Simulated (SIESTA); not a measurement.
Runs of SIESTA 5.4.2 on BaC2. The structure is tetragonal, space group I4/mmm (No. 139). Conventional cell: a = 4.407 Å, b = 4.407 Å, c = 7.269 Å, α = 90.00°, β = 90.00°, γ = 90.00°. Around Ba (site symmetry 4/mmm) lie 10 C at 3.00 to 3.18 Å. C (site symmetry 4mm) is surrounded by 1 C at 1.26 Å. The cell comes from a database or a generator and needn't be the stable form of this composition.

```csv
task,level,potentials or basis,gap on the mesh (eV),pressure (GPa),V0 of scaled cells (Å³/atom),B0 (GPa),largest force (eV/Å)
equation of state,LDA,"PseudoDojo 0.4 standard (LDA files), DZP (energy shift 0.003 Ry; two zetas on semicore shells; d shell added on Ba)",-,-,23.27,(c),-
equation of state,PBEsol,"PseudoDojo 0.4 standard (PBEsol files), DZP (energy shift 0.003 Ry; two zetas on semicore shells; d shell added on Ba)",-,-,(d),66,-
band structure,BLYP,"PseudoDojo 0.4 standard (PBE files), DZP (energy shift 0.003 Ry; two zetas on semicore shells; d shell added on Ba)",1.82,4.6,-,-,(a)
band structure,LDA,"PseudoDojo 0.4 standard (LDA files), DZP (energy shift 0.003 Ry; two zetas on semicore shells; d shell added on Ba)",1.55,-0.8,-,-,2.24
band structure,PBEsol,"PseudoDojo 0.4 standard (PBEsol files), DZP (energy shift 0.003 Ry; two zetas on semicore shells; d shell added on Ba)",(b),1.2,-,-,2.82
```

Alike in all rows: no spin polarisation; cell as given; k mesh 9 × 9 × 9; smearing fermi-dirac 0.05 eV; grid cutoff 500 Ry; energy shift 0.003 Ry.

Q: Fill in the values left out.

A: (a) 2.53; (b) 1.59; (c) 70; (d) 23.94.

Caveats: this set's barium file shifts pressures by up to 1 GPa against other sets; the basis of atomic orbitals isn't converged, which shifts pressures, moduli and gaps; spin-orbit coupling is left out, which moves the levels of the heavy elements (some runs); the cell was scaled at fixed shape and fractional positions, which overstates the stiffness of a crystal with free parameters, most of all of layers and chains (some runs); forces of over 1 eV/Å show positions far from the minimum, so gaps and moduli don't describe the material at rest (some runs); the potentials were made for another functional, which shifts forces and pressure (some runs).

A k mesh can miss the band edges, and the runs leave out spin-orbit coupling on Ba.

Not every run made on this cell is shown here.

Wall time of the runs with 3 atoms in the input: LDA band structure, 35 s; PBEsol band structure, 39 s; BLYP band structure, 1.7 min; PBEsol equation of state, 4.1 min; LDA equation of state, 10 min. They ran on one thread of various Arm Neoverse and Intel Xeon processors. The times give a sense of scale, and aren't a controlled comparison. The hosts were shared with other jobs.
